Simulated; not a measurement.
# TiRu: LAPW beside PAW

Does the method matter for TiRu? The same cell, functional and mesh are run with all-electron LAPW, frozen-core PAW and datasets made for this crystal.

Program: an electronic-structure code. Level of theory: DFT PBEsol, scalar-relativistic. These are calculated values, not measurements.

## 1. Starting point

Symmetry: Pm-3m, No. 221, cubic system. The conventional cell has a = 3.067 Å, b = 3.067 Å, c = 3.067 Å, α = 90.00°, β = 90.00°, γ = 90.00°. Around Ti (site symmetry m-3m) lie 8 Ru at 2.66 Å. Around Ru (site symmetry m-3m) lie 8 Ti at 2.66 Å.

Structure file:

```cif
data_structure
_symmetry_space_group_name_H-M 'Pm-3m'
_symmetry_Int_Tables_number 221
_cell_length_a 3.0670
_cell_length_b 3.0670
_cell_length_c 3.0670
_cell_angle_alpha 90.000
_cell_angle_beta 90.000
_cell_angle_gamma 90.000
_cell_volume 28.85
loop_
_atom_site_label
_atom_site_type_symbol
_atom_site_symmetry_multiplicity
_atom_site_Wyckoff_symbol
_atom_site_fract_x
_atom_site_fract_y
_atom_site_fract_z
_atom_site_occupancy
Ti1 Ti 1 b 0.50000 0.50000 0.50000 1
Ru1 Ru 1 a 0.00000 0.00000 0.00000 1
```

The file gives the conventional cell by its symmetry; the runs use the cell typed in the input.

The cell is a deposited one (Crystallography Open Database entry 1527977); the temperature and pressure of the measurement aren't taken into account, and nothing was relaxed.

Atoms are numbered in the order of the input: Ti1, Ru2.

## 2. All-electron LAPW

input.yaml reads:

```yaml
crystal:
  lattice:
    - [3.067, 0.0, 0.0]
    - [0.0, 3.067, 0.0]
    - [0.0, 0.0, 3.067]
  atoms:
    - { symbol: Ti, position: [0.5, 0.5, 0.5] }
    - { symbol: Ru, position: [0.0, 0.0, 0.0] }
kpoints:
  mp_grid: { grid: [12, 12, 12] }
  band_path:
    path:
      - [0.0, 0.0, 0.0]
      - [0.0, 0.5, 0.0]
      - [0.5, 0.5, 0.0]
      - [0.0, 0.0, 0.0]
      - [0.5, 0.5, 0.5]
      - [0.0, 0.5, 0.0]
      - [0.5, 0.5, 0.5]
      - [0.5, 0.5, 0.0]
    npoints: 14
scf:
  occupations: { method: fermi_dirac, width: 0.05 }
hamiltonian:
  xc: pbesol
  pseudopotentials: { kind: all_electron, lapw: { basis_error: 0.0005 } }
output:
  forces: true
  stress: true
  eigenvalues: true
  populations: true
  dos: { projected: true, de: 0.2, e_range: [-14, 8] }
```

Command:

```
dft run input.yaml --threads 1 --pin off --max-ram 3072MiB --backend cpu --events-out ev --progress --plain --runs-dir out
```

Standard output:

```text
Ti: projections on atomic orbitals take those of the free atom 1s2 2s2 2p6 3s2 3p6 3d2 4s2, of charge +0.00 (hamiltonian.pseudopotentials.projection_atoms)
Ru: projections on atomic orbitals take those of the free atom 1s2 2s2 2p6 3s2 3p6 3d10 4s2 4p6 4d7 5s1, of charge +0.00 (hamiltonian.pseudopotentials.projection_atoms)
LAPW: plane waves up to 8.725 Å⁻¹, error target 5.0e-4 eV per atom; small_component_spin mean_spin; Ti in spheres of 1.307 Å, 12 of its electrons in bands, Dirac shells []; Ru in spheres of 1.349 Å, 32 of its electrons in bands, Dirac shells []
Engine: dft
Pseudopotentials: kind: all_electron
Pseudopotential: Ti, LAPW, valence charge 12, Koelling and Harmon's equation, gaussian nucleus
Pseudopotential: Ru, LAPW, valence charge 32, Koelling and Harmon's equation, gaussian nucleus
Functional definition: PBEsol
  exchange = pbesol_x
  correlation = pbesol_c
Crystal: 2 atoms, lattice volume = 28.850 Å³
Basis set: ecut = 290.01629600476673 eV, 341 PW (Γ), exchange–correlation at level 2
Bands: 27, of which v1, the nominal top of the filled ones, is band 22 counted from 1 (21 counted from 0)
Symmetry: 48 space group operations
Space group: Pm-3m (ITA 221), of the structure as read, at distance tolerance 3.1e-5 Å
k-points: 84 of 1728
Non-local potential: Ti, projectors of the file, none
Non-local potential: Ru, projectors of the file, none
Initial density: superposition of atomic densities (chi_scale 0.1, normalization cell, long waves kept (reshape's long-wave potential 0.00 eV rms))
Initial wavefunctions: plane waves of lowest kinetic energy (no species holds an atomic orbital)
Functional: x = pbesol(κ = 0.804, μ = 0.12345679012345678), c = pbesol(β = 0.046)
iter 1 solved again at ethr=3.50e-3 eV; its pass at ethr=1.00e-1 eV (dr2=1.54e0 eV) is discarded
SCF iter   1: F=—  HF=-146443.420358 eV  |F-HF|=—  |Δ(HF+E_count)|=         —  Δρ=6.73e-2  dr2=1.54e0  ethr=3.50e-3  ⟨swp⟩=2.0  Hψ=14639  notcnv=0
preconditioner: auto → Kerker (q_TF=auto, 2.927 Å⁻¹)  [metal: Δε(μ)=0.017 eV  Ē_g=5.117 eV  σ=0.050 eV  W_gap=0.08  n_scr=18 (ndim 8)  ℏωp=23.9 eV  f_vac=0.000  D(μ)=0.39/eV (n_scr^D=0)]
SCF iter   2: F=—  HF=-146444.138111 eV  |F-HF|=—  |Δ(HF+E_count)|=   7.18e-1  Δρ=1.01e-1  dr2=5.17e0  ethr=3.50e-3  ⟨swp⟩=2.2  Hψ=6578  notcnv=0  recentre
SCF iter   3: F=—  HF=-146442.266542 eV  |F-HF|=—  |Δ(HF+E_count)|=    1.87e0  Δρ=2.83e-2  dr2=2.22e-1  ethr=3.50e-3  ⟨swp⟩=2.0  Hψ=6554  notcnv=0
iter 4 solved again at ethr=3.87e-5 eV; its pass at ethr=5.04e-4 eV (dr2=1.70e-2 eV) is discarded
SCF iter   4: F=—  HF=-146442.099721 eV  |F-HF|=—  |Δ(HF+E_count)|=   1.67e-1  Δρ=8.17e-3  dr2=1.71e-2  ethr=3.87e-5  ⟨swp⟩=2.0  Hψ=11849  notcnv=0
SCF iter   5: F=—  HF=-146442.097950 eV  |F-HF|=—  |Δ(HF+E_count)|=         —  Δρ=3.98e-3  dr2=5.30e-3  ethr=3.87e-5  ⟨swp⟩=2.0  Hψ=6817  notcnv=0
the basis was enlarged: its passes take 1.3 MiB over the memory plan, 1 of 1 planned eigensolver slots
SCF iter   6: F=—  HF=-146442.097508 eV  |F-HF|=—  |Δ(HF+E_count)|=   4.42e-4  Δρ=1.61e-3  dr2=1.04e-3  ethr=1.20e-5  ⟨swp⟩=2.0  Hψ=6810  notcnv=0
SCF iter   7: F=—  HF=-146442.097387 eV  |F-HF|=—  |Δ(HF+E_count)|=   1.21e-4  Δρ=4.12e-4  dr2=5.44e-5  ethr=2.36e-6  ⟨swp⟩=2.0  Hψ=6817  notcnv=0
SCF iter   8: F=—  HF=-146442.097394 eV  |F-HF|=—  |Δ(HF+E_count)|=   6.98e-6  Δρ=4.64e-4  dr2=1.04e-4  ethr=1.24e-7  ⟨swp⟩=2.0  Hψ=6816  notcnv=0
SCF iter   9: F=—  HF=-146442.097369 eV  |F-HF|=—  |Δ(HF+E_count)|=   2.49e-5  Δρ=1.34e-4  dr2=8.29e-6  ethr=1.24e-7  ⟨swp⟩=2.0  Hψ=6816  notcnv=0
SCF iter  10: F=—  HF=-146442.097368 eV  |F-HF|=—  |Δ(HF+E_count)|=   1.70e-6  Δρ=2.52e-5  dr2=2.60e-7  ethr=1.88e-8  ⟨swp⟩=2.0  Hψ=6816  notcnv=0
SCF iter  11: F=-146442.097368 eV  HF=-146442.097368 eV  |F-HF|=1.08e-8  |Δ(HF+E_count)|=   2.80e-8  Δρ=4.79e-6  dr2=1.08e-8  ethr=5.91e-10  ⟨swp⟩=2.0  Hψ=6816  notcnv=0
SCF 1 converged in 11 iterations: F = -146442.097368 eV  dr2 = 1.08e-8
NSCF: frozen V_eff on 99 k-points
SCF converged after 11 iterations
Free energy (F): -146442.097368 eV
Harris-Foulkes:  -146442.097368 eV  (|F-HF|=1.08e-8)
Internal energy: -146442.093303 eV  (E = F + TS)
E sigma→0 (E₀):  -146442.095335 eV
Entropy (-TS):   -0.004065 eV (-2.033 meV/atom)
Fermi energy:    20.481589 eV
--- Per-component energies (eV) ---
  E_band       = -5201.850129
  E_kinetic    = 151564.380601
  E_xc         = -4700.766029
  E_electrostatic = -293305.707875  (all electrons and nuclei)
  E_smearing   = -0.004065  (= −TS)
  E_closure    = 0.000000  (closes the sum)
  E_atoms      = -146423.201134  (free atoms, spherical and without spin; not in F)
  Σ components = -146442.097368   (vs F -146442.097368, Δ=0.00e0)
  Basis errors (estimates in eV, not in F): energy 9.9e-5 per atom: plane waves 7.7e-5 (4.0e-5 summed), levels above the bands 3.5e-32, relativity 1.6e-8, radial functions 2.2e-5, core shells 4.8e-7; eigenvalues (radial functions only) 8.2e-7; not estimated: angular momenta, meshes, grids; target (lapw.basis_error) 5.0e-4; muffin-tin radii Ti 1.307 Å, Ru 1.349 Å
--- Forces (eV/Å), atoms counted from 1 ---
  atom   1  Ti    -0.00000000     0.00000000     0.00000000
  atom   2  Ru    -0.00000000     0.00000000     0.00000000
  max |Σ_I F_I| component: 1.24e-29 eV/Å
--- Stress (GPa, compression-positive) ---
       -4.616585       0.000000       0.000000
        0.000000      -4.616585       0.000000
        0.000000       0.000000      -4.616585
  P = ⅓ Tr σ = -4.6166 GPa (-46.166 kbar)
--- Band table (eV; the first three rows and the last of 84) ---
  k-point 0: bands = ["-422.6807", "-422.6807", "-422.6807", "-249.0583", "-249.0583", "-249.0065", "-249.0065", "-249.0065", "-52.1297", "-36.4198", "-22.1007", "-22.1007", "-22.1007", "-12.6573", "-12.6573", "-12.6573", "13.2225", "15.5007", "15.5007", "18.9768", "18.9768", "18.9768", "21.9822", "21.9822", "23.7281", "23.7281", "23.7281"]
  k-point 1: bands = ["-422.6807", "-422.6807", "-422.6807", "-249.0583", "-249.0583", "-249.0065", "-249.0065", "-249.0065", "-52.1289", "-36.4187", "-22.1099", "-22.0993", "-22.0993", "-12.6747", "-12.6575", "-12.6575", "13.3671", "15.5696", "15.6071", "18.9537", "18.9537", "19.0240", "21.8502", "22.0296", "23.4700", "23.4700", "23.6527"]
  k-point 2: bands = ["-422.6807", "-422.6807", "-422.6807", "-249.0583", "-249.0583", "-249.0065", "-249.0065", "-249.0065", "-52.1267", "-36.4156", "-22.1350", "-22.0955", "-22.0955", "-12.7220", "-12.6581", "-12.6581", "13.7842", "15.7716", "15.9060", "18.8945", "18.8945", "19.1607", "21.4783", "22.1583", "22.8723", "22.8723", "23.4398"]
  k-point 83: bands = ["-422.6807", "-422.6807", "-422.6807", "-249.0583", "-249.0583", "-249.0065", "-249.0065", "-249.0065", "-52.0962", "-36.3546", "-22.2167", "-22.2167", "-22.2167", "-12.8656", "-12.8656", "-12.8656", "17.0132", "17.0132", "17.0132", "19.0204", "19.0204", "19.0204", "21.0297", "21.0297", "23.3856", "23.3856", "30.0989"]
--- Löwdin populations: 2 sites ---
  site symbol       q [e]
     0     Ti     21.6154
     1     Ru     44.1860
  spilling = 0.003008 (of n_electrons = 66.000000)
```

Wall time 32 s (1 thread of Arm Neoverse V2, shared host); peak memory 0.46 GiB.

This run gives: pressure -4.62 GPa; no gap.

Levels at the path's labelled points, in eV from the Fermi level:

| point | band 19 | band 20 | band 21 | band 22 | band 23 | band 24 | band 25 |
| --- | --- | --- | --- | --- | --- | --- | --- |
| Γ | -4.98 | -1.50 | -1.50 | -1.50 | 1.50 | 1.50 | 3.25 |
| X | -3.19 | -1.75 | -1.75 | -0.95 | -0.55 | 0.64 | 0.64 |
| M | -3.10 | -3.10 | 0.46 | 0.92 | 1.26 | 1.26 | 1.86 |
| Γ | -4.98 | -1.50 | -1.50 | -1.50 | 1.50 | 1.50 | 3.25 |
| R | -3.47 | -1.46 | -1.46 | -1.46 | 0.55 | 0.55 | 2.90 |
| X | -3.19 | -1.75 | -1.75 | -0.95 | -0.55 | 0.64 | 0.64 |
| R | -3.47 | -1.46 | -1.46 | -1.46 | 0.55 | 0.55 | 2.90 |
| M | -3.10 | -3.10 | 0.46 | 0.92 | 1.26 | 1.26 | 1.86 |

States per cell in windows of 1 eV (zero at the Fermi level; grid of 0.20 eV, so sharp peaks spill over the borders):

| from | to | total | Ru 4d | Ti 3d |
| --- | --- | --- | --- | --- |
| -8 | -7 | 0.00 | 0.00 | 0.00 |
| -7 | -6 | 0.11 | 0.00 | 0.00 |
| -6 | -5 | 0.28 | 0.02 | 0.01 |
| -5 | -4 | 2.05 | 1.10 | 0.40 |
| -4 | -3 | 2.79 | 1.92 | 0.61 |
| -3 | -2 | 2.94 | 2.13 | 0.68 |
| -2 | -1 | 2.93 | 1.85 | 0.74 |
| -1 | 0 | 0.86 | 0.32 | 0.32 |
| 0 | 1 | 1.41 | 0.48 | 0.83 |
| 1 | 2 | 4.43 | 1.22 | 2.97 |
| 2 | 3 | 2.54 | 0.43 | 1.93 |
| 3 | 4 | 1.13 | 0.25 | 0.76 |
| 4 | 5 | 0.24 | 0.04 | 0.09 |

[end of part 1 of 2]
